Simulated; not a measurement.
The system is Fe.

```
CELL_PARAMETERS angstrom
2.41537 0.00000 0.00000
1.20126 2.35867 0.00000
0.00726 -0.00016 4.27309
ATOMIC_POSITIONS crystal
Fe 0.13700 0.22948 0.25000
Fe 0.86300 0.77052 0.75000
```

This isn't the form of Fe at room conditions, which is bcc.

Program: an electronic-structure code. Alike in all runs: potentials or basis all-electron LAPW, scalar-relativistic; spin collinear, ferromagnetic start; cell as given; k mesh 12 × 11 × 6; smearing fermi-dirac 0.05 eV; basis error allowed 0.001 eV/atom.

Question: Order these runs on this cell by their pressure, lowest first.
A. level PBEsol+U; U Fe d U = 2 eV; cutoff (eV) 328
B. level PBEsol+U; U Fe d U = 4 eV; cutoff (eV) 328
C. level PBEsol; cutoff (eV) 328
D. level LDA; cutoff (eV) 327

Answer: D (-20.3 GPa), C (-11.9 GPa), A (-1.6 GPa), B (8.4 GPa).

Caveats: the magnetic state may not be the lowest (some runs); U is the effective U less J, on atomic orbitals that reach past the spheres (some runs); the U is typed as a test and isn't derived for this compound (some runs).

Not every run made on this cell is shown here.

Timing: 4 timed runs behind this (inputs of 2 atoms) took 49 s to 5.5 min of wall time each, on 2 threads of Arm Neoverse V2 or Intel Xeon 6975P-C (Granite Rapids). For example: LDA band structure, 80 s. The hosts were shared, and the program was a development build.
